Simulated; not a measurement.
**YSb: the effect of functional**

The system is YSb.

```
Sb Y
1.0
     0.00000    3.09500    3.09500
     3.09500    0.00000    3.09500
     3.09500    3.09500    0.00000
Sb Y
1 1
Direct
  0.00000 0.00000 0.00000
  0.50000 0.50000 0.50000
```

Alike in all runs:

| Item | Value |
| --- | --- |
| Program | unnamed code |
| Task | projected density of states |
| Potentials or basis | built-in PAW |
| k mesh | 4 × 4 × 4 |
| Occupations | fermi-dirac, width 0.05 eV |
| Spin | no spin polarisation |

```csv
functional,cutoff,pressure (GPa)
LDA,420 eV (not typed: the program's choice for these potentials),-3.8
PBEsol,420 eV (not typed: the program's choice for these potentials),-2.0
r2SCAN,500 eV (not typed: the program's choice for these potentials),?
HSE06,420 eV (not typed: the program's choice for these potentials),-0.1
PBE0,420 eV (not typed: the program's choice for these potentials),-0.1
r2SCAN0,500 eV (not typed: the program's choice for these potentials),0.0
```

Problem. What does the run with functional r2SCAN give?

Solution. Pressure 0.6 GPa.

Caveats: all runs use coarse meshes; the PAW data sets come from PBE, with cores solved anew for the run's functional, which leaves a small shift of forces and pressure; the thresholds are loose for stress (some runs).

Runs at the PBE level aren't shown here.

Timing: 6 timed runs behind this (inputs of 2 atoms) needed 0.95 to 17 s of wall time each (median 7 s), on 2 threads of Arm Neoverse V1. Launch command: `dft run input.yaml --threads 2 --pin off --max-ram 5632MiB --backend cpu --events-out ev --progress --plain --runs-dir out`. The hosts were shared, and the program was a development build.
